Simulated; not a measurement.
LiBr, DFT, PBE, all-electron PAW with datasets made for the crystal, scalar-relativistic, run on 1 thread of Arm Neoverse V1 on a shared host.

The cell is COD entry 1011363, as deposited and not checked against the literature; nothing was relaxed. It is an old determination, and later ones may differ. The listed cell was then made from it by scaling, straining or moving an atom.

Command: `dft run input.yaml --threads 1 --pin off --max-ram 2048MiB --backend cpu --events-out ev --progress --plain --runs-dir out`

```yaml
crystal:
  lattice:
    - [0.0, 2.7445, 2.7445]
    - [2.7445, 0.0, 2.7445]
    - [2.7445, 2.7445, 0.0]
  atoms:
    - { symbol: Li, position: [0.0, 0.0, 0.020611769] }
    - { symbol: Br, position: [0.5, 0.5, 0.5] }
kpoints:
  mp_grid: { grid: [8, 8, 8] }
scf:
  occupations: { method: fermi_dirac, width: 0.03 }
hamiltonian:
  xc: pbe
  pseudopotentials: { kind: all_electron, datasets: crystal }
output:
  forces: true
  stress: true
  eigenvalues: true
  efg: { contact_densities: true }
```

Q: How large is the problem that the program sets up?

A: 95 irreducible k-points, 259 plane waves at Γ, 8 bands.

Q: About how long does it take, and how much memory does it use?

A: 6.8 s of wall time for 6 SCF iterations, with a peak of 0.39 GiB. Times on shared machines scatter by tens of per cent.

Q: And the same cell and mesh by full-potential LAPW, asked for forces, stress, eigenvalues, on the same hardware?

A: 14 s, peak memory 0.27 GiB.

Q: And the same cell and mesh by PAW with the default files, asked for forces, stress, eigenvalues, efg, on the same hardware?

A: 4.8 s, peak memory 0.35 GiB.
